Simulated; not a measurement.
Structure: IrP2 (P2_1/c) from a database structure, at its r2SCAN minimum. The symmetry is P2_1/c (No. 14, monoclinic); a = 5.770 Å, b = 5.806 Å, c = 5.870 Å, β = 111.3° in the conventional setting, 15.27 Å³ an atom. Around P lie 1 P at 2.22 Å and 3 Ir at 2.41–2.42 Å; around P lie 1 P at 2.22 Å and 3 Ir at 2.33–2.34 Å; around Ir lie 6 P at 2.33–2.42 Å.

```
P Ir
1.0
     5.77030    0.00000   -0.00320
     0.00000    5.80576    0.00000
    -2.13078    0.00000    5.46932
P Ir
8 4
Cartesian
  -0.9436 5.1188 4.7589
  3.5177 2.2159 3.4418
  4.5831 0.6870 0.7072
  0.1218 3.5899 2.0243
  1.5298 2.1858 1.0279
  3.1751 5.0887 1.7036
  2.1097 3.6199 4.4382
  0.4644 0.7170 3.7626
  -0.1163 2.8964 4.3285
  2.6904 5.7993 3.8723
  3.7558 2.9093 1.1376
  0.9491 0.0065 1.5938
```

The questions ask for values computed with a PAW code on this geometry. No spin polarisation and no zero-point or thermal motion.

(1) Is there a gap with PBE, and of what kind?

(2) What does r2SCAN give for the gap (6×4×6 mesh)?

(3) Estimate the gap with HSE06 on 4×4×4.

(4) What does PBE0 give for the gap (4×4×4 mesh)?

(5) How strongly does the crystal screen a field with clamped ions (r2SCAN)?

## Answers

(1) The PBE gap is indirect, 0.67 eV (E to Γ), below the direct gap of 1.57 eV at Y₂.

(2) With r2SCAN the valence top lies at E and the conduction bottom at Γ, 0.75 eV higher; the smallest vertical gap, at Y₂, is 1.73 eV. The gap differs by +0.08 eV from PBE's.

(3) With HSE06 the valence top lies at E and the conduction bottom at Γ, 1.17 eV higher; the smallest vertical gap, at D, is 2.20 eV. The gap differs by +0.50 eV from PBE's.

(4) With PBE0 the valence top lies at E and the conduction bottom at Γ, 1.82 eV higher; the smallest vertical gap, at D, is 2.87 eV. The gap differs by +1.15 eV from PBE's.

(5) ε∞: a tensor with principal values 14.29, 15.19, 15.56. Born charges, averaged over directions: P +2.23 to +2.59, Ir -4.82 e. The program notes that the ground state's band table doesn't vouch for all the bands that the response reads.

Spin-orbit coupling is left out, which matters wherever the heavy atoms make up the band edges.

The meshes of the hybrids are coarse, so their gaps aren't converged to the digits shown.

Time and hardware: 7 timed runs behind this (inputs of 12 atoms) took 13 s to 2 min of wall time each (median 18 s), on one NVIDIA H100 GPU, with 2 threads of AMD EPYC 7R13 (Zen 3). For example: r2SCAN single point, 13 s; PBE band structure, 14 s; r2SCAN relaxation, 17 s; PBE relaxation, 18 s; HSE06 single point, 1.7 min; PBE0 single point, 2 min. Each time covers all that its run computed. The hosts were shared, so the times are rough. The program was a development build.
